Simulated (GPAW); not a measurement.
Crystal: W.

```xyz
1
Lattice="-1.5823 1.5823 1.5823 1.5823 -1.5823 1.5823 1.5823 1.5823 -1.5823" Properties=species:S:1:pos:R:3 pbc="T T T"
W     0.0000    0.0000    0.0000
```

* Program: GPAW 26.7.0
* Task: relaxation of cell and atoms
* Functional: LDA
* Potentials or basis: the program's PAW data sets (release 1.2.1) made for this functional
* Cutoff: 600 eV
* Basis: pw
* k mesh: 12 × 12 × 12
* Occupations: fermi-dirac, width 0.05 eV
* Spin: no spin polarisation

At the start: pressure -9.9 GPa; volume 15.85 Å³/atom.

Task: How do energy, volume and symmetry change on relaxing?

Result: Over 3 steps the energy falls by 15.7 meV/atom and the volume is 15.35 Å³/atom (-3.1 %); space group Im-3m (No. 229, to 0.05 Å).

The path:
| step | energy change (eV) | largest force (eV/Å) | pressure (GPa) | volume (Å³) |
| --- | --- | --- | --- | --- |
| 1 | 0.0000 | 0.0000 | -9.86 | 15.85 |
| 2 | -0.0141 | 0.0000 | 3.26 | 15.20 |
| 3 | -0.0157 | 0.0000 | -0.10 | 15.35 |

Final structure:
```yaml
crystal:
  lattice:
    - [-1.56570, 1.56570, 1.56570]
    - [1.56570, -1.56570, 1.56570]
    - [1.56570, 1.56570, -1.56570]
  atoms:
    - { symbol: W, position: [0.00000, 0.00000, 0.00000] }
```

Caveat: the real-space grid changes only in steps as the cell moves.

The LDA cell relaxation behind this needed 19 s on one thread of Arm Neoverse V2. The host was shared, so the time is rough.
